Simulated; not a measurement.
**Cu2Se: further runs on the relaxed cell**

One table from this session's results is given with a row withheld; the runs are named, their logs left out.

Method: DFT PBE, scalar-relativistic, plane waves, PAW.

1 further run of the same task is left out (set aside as unsound or not needed).

## Starting point

The structure is cubic, space group Fm-3m (No. 225). The conventional cell has a = 5.834 Å, b = 5.834 Å, c = 5.834 Å, α = 90.00°, β = 90.00°, γ = 90.00°. Around Cu (site symmetry -43m) lie 4 Se at 2.53 Å. Around Se (site symmetry m-3m) lie 8 Cu at 2.53 Å.

Structure file:

```cif
data_structure
_symmetry_space_group_name_H-M 'P 1'
_symmetry_Int_Tables_number 1
_cell_length_a 4.1251
_cell_length_b 4.1251
_cell_length_c 4.1251
_cell_angle_alpha 60.000
_cell_angle_beta 60.000
_cell_angle_gamma 60.000
_cell_volume 49.63
loop_
_atom_site_label
_atom_site_type_symbol
_atom_site_fract_x
_atom_site_fract_y
_atom_site_fract_z
_atom_site_occupancy
Cu1 Cu 0.75000 0.75000 0.75000 1
Cu2 Cu 0.25000 0.25000 0.25000 1
Se1 Se 0.00000 0.00000 0.00000 1
```

It goes back to an entry of the Materials Project, which need not be the stable form.

This cell was relaxed beforehand with the same method: volume 16.54 Å³/atom, gap on the mesh none (metal).

The first run:

The input, input.yaml:

```yaml
crystal:
  lattice:
    - [0.0, 2.9168667912, 2.9168667912]
    - [2.9168667912, 0.0, 2.9168667912]
    - [2.9168667912, 2.9168667912, 0.0]
  atoms:
    - { symbol: Cu, position: [0.75, 0.75, 0.75] }
    - { symbol: Cu, position: [0.25, 0.25, 0.25] }
    - { symbol: Se, position: [0.0, 0.0, 0.0] }
basis:
  ecutwfc: 420
kpoints:
  mp_grid: { grid: [12, 12, 12] }
  band_path:
    path:
      - [[0.0, 0.0, 0.0], [0.5, 0.0, 0.5], [0.625, 0.25, 0.625]]
      - [[0.375, 0.375, 0.75], [0.0, 0.0, 0.0], [0.5, 0.5, 0.5], [0.5, 0.25, 0.75], [0.5, 0.0, 0.5]]
    npoints: 14
hamiltonian:
  xc: pbe
scf:
  occupations: { method: gaussian, width: 0.1 }
  n_extra_bands: 7
output:
  forces: true
  stress: true
  eigenvalues: true
  populations: true
  dos: { projected: true, de: 0.02, nscf_kmesh: { grid: [18, 18, 18] } }
  bader: true
  write_density: true
  write_potential: true
  elf: true
  volumetric_format: npy
```

Started as:

```bash
$ dft run input.yaml --threads 1 --pin off --max-ram 2560MiB --backend cpu --events-out ev --progress --plain --runs-dir out
```

Steps of the session up to this table: Electronic structure at the relaxed geometry; Back to the database's cell; Volume × 0.97; Volume × 1.03; The cell scaled to 0.94 of its volume; Volume × 1.06; The cell scaled to 0.91 of its volume; Volume × 1.10; Point at V/V0 = 0.88.

One of the session's tables, all rows but one given; the rest of the session is left out.

It belongs to the step «Fit of the equation of state». 

| volume (Å³/atom) | energy above the lowest point (meV/atom) | pressure (GPa) |
| --- | --- | --- |
| 14.559 | 78.8 | 14.45 |
| 15.056 | 41.4 | 9.81 |
| 15.552 | 17.3 | 5.94 |
| 16.048 | ? | ? |
| 16.545 | 0.0 | 0.01 |
| 17.041 | 3.6 | -2.25 |
| 17.537 | 13.6 | -4.13 |
| 18.199 | 35.1 | -6.17 |

**Question.** Estimate the row for volume (Å³/atom) = 16.048.

Worked estimate for «energy above the lowest point (meV/atom)». A straight line through the neighbours (15.552, 17.3) and (16.545, 0.0) gives 17.3 + (0.0 − 17.3) × (16.048 − 15.552) / (16.545 − 15.552) = 8.7; a parabola fitted to 4 rows on both sides gives 4.0.

As computed: energy above the lowest point (meV/atom): 4.1; pressure (GPa): 2.71. In «energy above the lowest point (meV/atom)» the line misses by +4.6 and the parabola by -0.1.

Wall times with 3 atoms in the input, where recorded: PBE single point (9 runs), 2.9 to 26 s each; PBE cell relaxation, 13 s. They ran on one thread of Intel Xeon 6975P-C (Granite Rapids). Each time covers all that its run computed. The hosts were shared with other jobs. The program was a development build.
